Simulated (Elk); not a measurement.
**Density of states of TaRu**

```xyz
2
Lattice="3.1788 0.0000 0.0000 0.0000 3.1788 0.0000 0.0000 0.0000 3.1788" Properties=species:S:1:pos:R:3 pbc="T T T"
Ta    1.5894    1.5894    1.5894
Ru    0.0000    0.0000    0.0000
```

Structure from Materials Project entry mp-12110 (possibly hypothetical), not relaxed further.

Spin polarisation is left out, and whether a magnetic state lies lower isn't shown here.

No spin–orbit coupling, which matters for the heavy atoms here.

All numbers below come from Elk 11.2.3 with local patches, DFT, PBE, all-electron APW+lo, Dirac cores, scalar-relativistic bands.

Settings: a Γ-centred 9×9×9 k mesh, Fermi–Dirac smearing of 0.0816 eV, R·Kmax = 8 on the mean sphere radius, lmax = 10, no spin polarisation; no run of a second program bears this one out, and levels, gaps and moments can depend on Elk's basis and start.

Q: Which of the resolved shells contributes most within 0.3 eV of the Fermi level?

A: Ru d, with 45 % of all states there; Ta d follows with 32 %.

Q: Where is the centre of the filled Ru d states between -15 eV and the top of the filled states?

A: -3.30 eV from the Fermi level.

Q: Tabulate the density of states.

A: States per eV and cell, averaged over 0.4 eV, from -9.0 to 5.9 eV, with energies (bin centres) from the Fermi level; empty bins are left out. The partial columns, the largest 5 alone, are parts inside the muffin-tin spheres by angular momentum, or the part between the spheres (interstitial), summed over atoms of an element.
```csv
E (eV),total,Ru d,Ta d,interstitial,Ta p,Ru p
-8.9,0.01,0.00,0.00,0.00,0.00,0.00
-8.5,0.05,0.00,0.00,0.03,0.00,0.00
-8.1,0.10,0.00,0.00,0.06,0.00,0.00
-7.7,0.15,0.00,0.00,0.09,0.00,0.00
-7.4,0.20,0.00,0.00,0.11,0.00,0.00
-7.0,0.26,0.01,0.01,0.14,0.01,0.01
-6.6,0.36,0.02,0.01,0.19,0.01,0.01
-6.2,0.77,0.14,0.06,0.36,0.01,0.02
-5.8,1.57,0.39,0.18,0.67,0.02,0.04
-5.4,1.95,0.60,0.29,0.77,0.03,0.03
-5.0,2.35,0.87,0.41,0.85,0.04,0.02
-4.7,2.43,0.90,0.43,0.87,0.06,0.03
-4.3,1.82,0.80,0.32,0.57,0.04,0.03
-3.9,3.66,1.89,0.65,0.97,0.07,0.04
-3.5,3.01,1.59,0.54,0.76,0.06,0.04
-3.1,2.64,1.42,0.42,0.65,0.07,0.04
-2.7,3.82,2.01,0.55,0.97,0.11,0.09
-2.3,2.91,1.40,0.43,0.81,0.10,0.10
-2.0,1.79,0.90,0.22,0.49,0.07,0.07
-1.6,0.73,0.31,0.08,0.24,0.04,0.04
-1.2,0.53,0.19,0.10,0.17,0.03,0.03
-0.8,0.47,0.16,0.14,0.13,0.02,0.01
-0.4,0.72,0.29,0.24,0.15,0.01,0.01
0.0,2.72,1.26,0.84,0.48,0.02,0.05
0.4,3.69,1.52,1.30,0.67,0.03,0.08
0.7,3.13,1.08,1.25,0.60,0.05,0.08
1.1,2.79,0.91,1.15,0.55,0.06,0.07
1.5,2.09,0.58,0.96,0.40,0.05,0.05
1.9,1.14,0.25,0.62,0.20,0.02,0.03
2.3,0.86,0.18,0.48,0.14,0.01,0.02
2.7,1.05,0.21,0.64,0.15,0.01,0.02
3.1,1.69,0.34,1.08,0.21,0.01,0.02
3.4,2.10,0.44,1.35,0.24,0.01,0.02
3.8,1.65,0.35,1.07,0.18,0.01,0.01
4.2,0.75,0.17,0.44,0.10,0.01,0.01
4.6,0.70,0.11,0.38,0.12,0.02,0.02
5.0,0.80,0.11,0.41,0.16,0.03,0.03
5.4,0.74,0.11,0.35,0.16,0.04,0.04
5.8,0.68,0.10,0.28,0.16,0.04,0.04
```

The Elk run behind this (2 atoms in its input) needed 70 s of wall time on one thread (processor not recorded).
